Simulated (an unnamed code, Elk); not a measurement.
# YbO: a sweep of one setting

```
Yb O
1.0
     0.00000    2.43000    2.43000
     2.43000    0.00000    2.43000
     2.43000    2.43000    0.00000
Yb O
1 1
Direct
  0.00000 0.00000 0.00000
  0.50000 0.50000 0.50000
```

Atom numbers follow the list: Yb1, O2.

The geometry is COD entry 9008772, unchecked; take it as a test cell.

Where the f shell is localised, expect the real compound to differ from this run without U.

Spin–orbit coupling is left out, though it moves levels of the heavy atoms by tenths of an eV or more.

Sphere radii of the base run: Yb 2.57, O 1.65 bohr.

Theory: DFT, PBE, all-electron APW+lo, Dirac cores, scalar-relativistic bands in Elk 11.2.3 with local patches.

Numerical set-up: a Γ-centred 10×10×10 k mesh, Fermi–Dirac smearing of 0.0816 eV, R·Kmax = 8 on the mean sphere radius, lmax = 10, no spin polarisation; the unnamed code's LAPW agrees with Elk's plain run of this crystal in finding no gap (where the two part, Elk's levels and gaps are left out). One setting is then changed at a time.

| basis extension | free energy less the base's (meV/atom) | Yb1 1s below the Fermi level (eV) | charge in the sphere of Yb1 (e) | loops | basis size at Γ |
| --- | --- | --- | --- | --- | --- |
| as above (base) | 0.0 | 61167.02 | 68.114 | 22 | 211 |
| nxlo = 1 | -2.8 | 61167.02 | 68.114 | 22 | 225 |
| conduction local orbitals added | -2.1 | 61167.02 | 68.114 | 22 | 329 |
| nxoapwlo = 1 (LAPW in place of APW) | 18.8 | 61167.00 | 68.115 | 22 | 211 |
| nxlo = 2 with conduction local orbitals | -4.0 | 61167.02 | 68.114 | 22 | 361 |
| linearisation energies follow the Fermi level | 2.5 | 61167.02 | 68.115 | 22 | 211 |

Wall-clock with 2 atoms in the input: unnamed code, 47 s, on one thread of AMD EPYC 9R45 (Zen 5) or Arm Neoverse N1 (where recorded). Time covers all that its run computed. Some hosts were shared with other jobs. The unnamed code was a development build.
